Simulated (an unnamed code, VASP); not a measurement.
# Cross-check of Te2Mo between VASP and the unnamed code

Wanted: the spread between two codes on one cell, functional and k mesh. The cell is taken from a series of runs on this material, whose earlier steps may have relaxed, scaled, displaced or heated it; both programs get it as it stands.

Calculated with the unnamed code; plane waves, with VASP 6.6.1 beside it; PBEsol, spin-orbit coupling.

## 1. The structure

The cell holds 6 atoms: 4 Te and 2 Mo. Cell: a = 3.439 Å, b = 3.439 Å, c = 43.800 Å, α = 90.0°, β = 90.0°, γ = 120.0°. It derives from Te2Mo. Vacuum lies along c.

As a file:

```
Te Mo
1.0
     3.43891    0.00000    0.00000
    -1.71945    2.97818    0.00000
     0.00000    0.00000   43.80000
Te Mo
4 2
Direct
  0.33333 0.66667 0.38242
  0.33333 0.66667 0.46535
  0.66667 0.33333 0.53465
  0.66667 0.33333 0.61758
  0.66667 0.33333 0.42384
  0.33333 0.66667 0.57616
```

## 2. VASP: single point, PBEsol, spin-orbit coupling

With cell and atoms fixed, the geometry can't cause a difference; cores, projectors, grids and the points listed under the comparison can.

Lines of VASP's logs that name or quote its potential files are left out.

The input, INCAR:

```
SYSTEM = Te2Mo
PREC = Accurate
ENCUT = 400
EDIFF = 1E-06
NELM = 200
ISMEAR = -1
SIGMA = 0.02
LREAL = .FALSE.
ALGO = Normal
GGA = PS
LNONCOLLINEAR = .TRUE.
MAGMOM = 0 0 0 0 0 0 0 0 0 0 0 0 0 0 0 0 0 0
NBANDS = 64
GGA_COMPAT = .FALSE.
LASPH = .TRUE.
LSORBIT = .TRUE.
LMAXMIX = 4
LORBIT = 11
LWAVE = .FALSE.
LCHARG = .FALSE.
ISIF = 2
LDIPOL = .TRUE.
IDIPOL = 3
DIPOL = 0.5 0.5 0.5
LVHAR = .TRUE.
EFERMI = MIDGAP
NELMDL = -8
KPAR = 2
```

The input, POSCAR:

```
Te2Mo
1.0
    3.4389077306      0.0000000000      0.0000000000
   -1.7194538653      2.9781814560      0.0000000000
    0.0000000000      0.0000000000     43.8000000000
Te Mo
4 2
Direct
    0.3333333332      0.6666666666      0.3824180727
    0.3333333332      0.6666666666      0.4653490213
    0.6666666666      0.3333333332      0.5346509787
    0.6666666666      0.3333333332      0.6175819273
    0.6666666666      0.3333333332      0.4238418147
    0.3333333332      0.6666666666      0.5761581853
```

The input, KPOINTS:

```
Automatic mesh
0
Gamma
6 6 1
0 0 0
```

PAW data sets: Te and Mo_sv (PBE family, release 64).

The run is started by

```console
$ mpirun -np 2 vasp_ncl
```

Numbers of over 12 decimals in the logs are rounded to 6 here.

The program printed:

```text
[banner, memory and clock lines left out]
running    2 mpi-ranks, on    1 nodes
 distrk:  each k-point on    1 cores,    2 groups
 distr:  one band on    1 cores,    1 groups

 POSCAR found type information on POSCAR TeMo
 POSCAR found :  2 types and       6 ions
|                                                                             |
|               ----> ADVICE to this user running VASP <----                  |
|                                                                             |
|     You enforced a specific xc type in the INCAR file but a different       |
|     [... a line on the potential file left out ...]
|     I HOPE YOU KNOW WHAT YOU ARE DOING!                                     |
|                                                                             |

 LDA part: xc-table for (Slater+PW92), standard interpolation
 POSCAR, INCAR and KPOINTS ok, starting setup
 FFT: planning ... GRIDC
 FFT: planning ... GRID_SOFT
 FFT: planning ... GRID
 WAVECAR not read
 entering main loop
       N       E                     dE             d eps       ncg     rms          rms(c)
DAV:   1     0.386399368502E+03    0.38640E+03   -0.21820E+04  1136   0.102E+03
DAV:   2    -0.609775495279E+01   -0.39250E+03   -0.38500E+03  1152   0.264E+02
DAV:   3    -0.397490749335E+02   -0.33651E+02   -0.33053E+02  1096   0.697E+01
DAV:   4    -0.412426702924E+02   -0.14936E+01   -0.14716E+01  1232   0.139E+01
DAV:   5    -0.412866044440E+02   -0.43934E-01   -0.43743E-01  1240   0.257E+00
DAV:   6    -0.412877643877E+02   -0.11599E-02   -0.11592E-02  1264   0.391E-01
DAV:   7    -0.412877932158E+02   -0.28828E-04   -0.28816E-04  1240   0.668E-02
DAV:   8    -0.412877944971E+02   -0.12813E-05   -0.12805E-05  1144   0.111E-02    0.256E+01
DAV:   9    -0.402900694730E+02    0.99773E+00   -0.63263E+00  1000   0.137E+01    0.100E+01
DAV:  10    -0.401696761825E+02    0.12039E+00   -0.45349E+00  1016   0.989E+00    0.672E+00
DAV:  11    -0.398356628322E+02    0.33401E+00   -0.12455E+00  1024   0.575E+00    0.398E+00
DAV:  12    -0.398364729379E+02   -0.81011E-03   -0.12786E-01  1056   0.153E+00    0.144E+00
DAV:  13    -0.398325105771E+02    0.39624E-02   -0.68395E-03  1112   0.479E-01    0.922E-01
DAV:  14    -0.398314842453E+02    0.10263E-02   -0.16025E-03  1168   0.231E-01    0.487E-01
[...]
DAV:  23    -0.398314194175E+02   -0.43320E-04   -0.16140E-06   784   0.411E-03    0.157E-03
DAV:  24    -0.398314458714E+02   -0.26454E-04   -0.60506E-07   712   0.190E-03    0.240E-03
DAV:  25    -0.398314731589E+02   -0.27287E-04   -0.53243E-07   728   0.158E-03    0.292E-03
DAV:  26    -0.398314866269E+02   -0.13468E-04   -0.18670E-07   664   0.101E-03    0.188E-03
DAV:  27    -0.398314942921E+02   -0.76653E-05   -0.12584E-07   632   0.984E-04    0.237E-04
DAV:  28    -0.398314987402E+02   -0.44481E-05   -0.69535E-08   600   0.610E-04    0.380E-04
DAV:  29    -0.398315006445E+02   -0.19043E-05   -0.37899E-08   584   0.390E-04    0.425E-04
DAV:  30    -0.398315012480E+02   -0.60345E-06   -0.64771E-09   520   0.263E-04
   1 F= -.39831501E+02 E0= -.39831501E+02  d E =-.729553E-09  mag=    -0.0000     0.0000     0.0000
```

Parts of OUTCAR (step 2):

```text
ion  position               nearest neighbor table
   1  0.333  0.667  0.382-   5 2.69   5 2.69   5 2.69   2 3.63
   2  0.333  0.667  0.465-   5 2.69   5 2.69   5 2.69   3 3.63   3 3.63   3 3.63   1 3.63
   3  0.667  0.333  0.535-   6 2.69   6 2.69   6 2.69   2 3.63   2 3.63   2 3.63   4 3.63
   4  0.667  0.333  0.618-   6 2.69   6 2.69   6 2.69   3 3.63
   5  0.667  0.333  0.424-   1 2.69   1 2.69   1 2.69   2 2.69   2 2.69   2 2.69
   6  0.333  0.667  0.576-   4 2.69   4 2.69   4 2.69   3 2.69   3 2.69   3 2.69

  LATTYP: Found a hexagonal cell.
 ALAT       =     3.4389077306
 C/A-ratio  =    12.7366022677

 Subroutine GETGRP returns: Found 12 space group operations
 (whereof 12 operations were pure point group operations)

The static configuration has the point symmetry D_3d.

 Found      7 irreducible k-points:

   k-points           NKPTS =      7   k-points in BZ     NKDIM =      7   number of bands    NBANDS=     64

   dimension x,y,z NGX =    24 NGY =   24 NGZ =  288
   dimension x,y,z NGXF=    48 NGYF=   48 NGZF=  576

   ENCUT  =  400.0 eV  29.40 Ry    5.42 a.u.   5.61  5.61 71.43*2*pi/ulx,y,z

   NELECT =      52.0000    total number of electrons

 k-points in reciprocal lattice and weights: Automatic mesh
   0.00000000  0.00000000  0.00000000       0.028
   0.16666667  0.00000000  0.00000000       0.167
   0.33333333  0.00000000  0.00000000       0.167
   0.50000000  0.00000000  0.00000000       0.083
   0.16666667  0.16666667  0.00000000       0.167
   0.33333333  0.16666667  0.00000000       0.333
   0.33333333  0.33333333  0.00000000       0.056

 dipolmoment           0.000000      0.000000     -0.000000 electrons x Angstroem

 average (electrostatic) potential at core
       1 -94.4660       2 -94.5003       3 -94.5003       4 -94.4660       5 -81.6613
       6 -81.6613

 E-fermi :   0.0476

 k-point     1 :       0.0000    0.0000    0.0000
  band No.  band energies     occupation
    ...
     48      -1.2905      1.00000
     49      -1.2613      1.00000
     50      -1.2613      1.00000
     51      -0.3102      1.00000
     52      -0.3102      1.00000
     53       2.3451      0.00000
     54       2.3451      0.00000
     55       2.5093      0.00000
     56       2.5093      0.00000
     57       2.7116      0.00000
    ...

 k-point     2 :       0.1667    0.0000    0.0000
  band No.  band energies     occupation
    ...
     48      -1.4427      1.00000
     49      -1.2996      1.00000
     50      -1.2996      1.00000
     51      -0.7568      1.00000
     52      -0.7568      1.00000
     53       1.4607      0.00000
     54       1.4607      0.00000
     55       1.5713      0.00000
     56       1.5713      0.00000
     57       1.7573      0.00000
    ...

 k-point     3 :       0.3333    0.0000    0.0000
  band No.  band energies     occupation
    ...
     48      -1.6184      1.00000
     49      -1.1461      1.00000
     50      -1.1461      1.00000
     51      -1.0185      1.00000
     52      -1.0185      1.00000
     53       0.7876      0.00000
     54       0.7876      0.00000
     55       1.0916      0.00000
     56       1.0916      0.00000
     57       1.2098      0.00000
    ...

  Total        2.8880248      2.8880248      2.0472352     -0.0000000      0.0000000      0.0000000
  in kB       10.3149165     10.3149165      7.3119386     -0.0000000      0.0000000      0.0000000
  external PRESSURE =       9.3139239 kB  Pullay stress =       0.0000000 kB

  energy-cutoff  :      400.00
  volume of cell :      448.59
      direct lattice vectors                 reciprocal lattice vectors
     3.438907731  0.000000000  0.000000000     0.290790006  0.167887688  0.000000000
    -1.719453865  2.978181456  0.000000000     0.000000000  0.335775377  0.000000000
     0.000000000  0.000000000 43.800000000     0.000000000  0.000000000  0.022831050

 POSITION                                       TOTAL-FORCE (eV/Angst)
 -----------------------------------------------------------------------------------
     -0.00000      1.98545     16.74991         0.000000      0.000000     -0.166181
     -0.00000      1.98545     20.38229        -0.000000     -0.000000      0.010148
      1.71945      0.99273     23.41771        -0.000000     -0.000000     -0.010148
      1.71945      0.99273     27.05009        -0.000000     -0.000000      0.166181
      1.71945      0.99273     18.56427        -0.000000     -0.000000     -0.087055
     -0.00000      1.98545     25.23573         0.000000      0.000000      0.087055
 -----------------------------------------------------------------------------------
    total drift:                                0.000001      0.000001     -0.000000

  FREE ENERGIE OF THE ION-ELECTRON SYSTEM (eV)
  ---------------------------------------------------
  free  energy   TOTEN  =       -39.8315012480 eV

  energy  without entropy=      -39.8315012473  energy(sigma->0) =      -39.83150125

 vacuum level on the upper side and lower side of the slab         4.256         4.256

 Spin-Orbit-Coupling matrix elements
 Ion:    1  E_soc:     -0.1977325
 Ion:    2  E_soc:     -0.1997741
 Ion:    3  E_soc:     -0.1997741
 Ion:    4  E_soc:     -0.1977325
 Ion:    5  E_soc:     -0.2050247
 Ion:    6  E_soc:     -0.2050247

 total charge
# of ion       s       p       d       tot
------------------------------------------
    1        1.385   1.995   0.068   3.448
    2        1.388   1.984   0.075   3.447
    3        1.388   1.984   0.075   3.447
    4        1.385   1.995   0.068   3.448
    5        2.262   6.160   4.042  12.465
    6        2.262   6.160   4.042  12.465
--------------------------------------------------
tot         10.069  20.279   8.371  38.719

 magnetization (x)
# of ion       s       p       d       tot
------------------------------------------
    1        0.000   0.000   0.000   0.000
    2        0.000   0.000   0.000   0.000
    3        0.000  -0.000   0.000  -0.000
    4        0.000  -0.000   0.000  -0.000
    5        0.000   0.000   0.000   0.000
    6        0.000  -0.000   0.000   0.000
--------------------------------------------------
tot          0.000  -0.000   0.000  -0.000

 magnetization (y)
# of ion       s       p       d       tot
------------------------------------------
    1        0.000   0.000   0.000   0.000
    2        0.000  -0.000   0.000  -0.000
    3       -0.000   0.000   0.000   0.000
    4        0.000   0.000  -0.000   0.000
    5        0.000   0.000  -0.000  -0.000
    6        0.000   0.000  -0.000  -0.000
--------------------------------------------------
tot          0.000   0.000  -0.000  -0.000

 magnetization (z)
# of ion       s       p       d       tot
------------------------------------------
    1        0.000   0.000   0.000   0.000
    2        0.000   0.000   0.000   0.000
    3        0.000   0.000   0.000   0.000
    4        0.000   0.000   0.000   0.000
    5        0.000   0.000   0.000   0.000
    6        0.000   0.000   0.000   0.000
--------------------------------------------------
tot          0.000   0.000   0.000   0.000

[... 3 further parts left out ...]
```

(Part 1 of 2 ends here.)

[Lines on the potential files, build, host, timing and source positions are cut from VASP's logs without a mark.]

[Logs are printed without paths, hosts, clocks, repeated set-up lines and the standing remarks that a program may print on its own settings, such as how far it seeks lower states.]

[Hosts, paths, dates, database ids (printed as entryN), source tags and the programs' standing remarks are cut or masked in the printed files.]

[VASP runs that did not converge can be left out without a line of their own.]
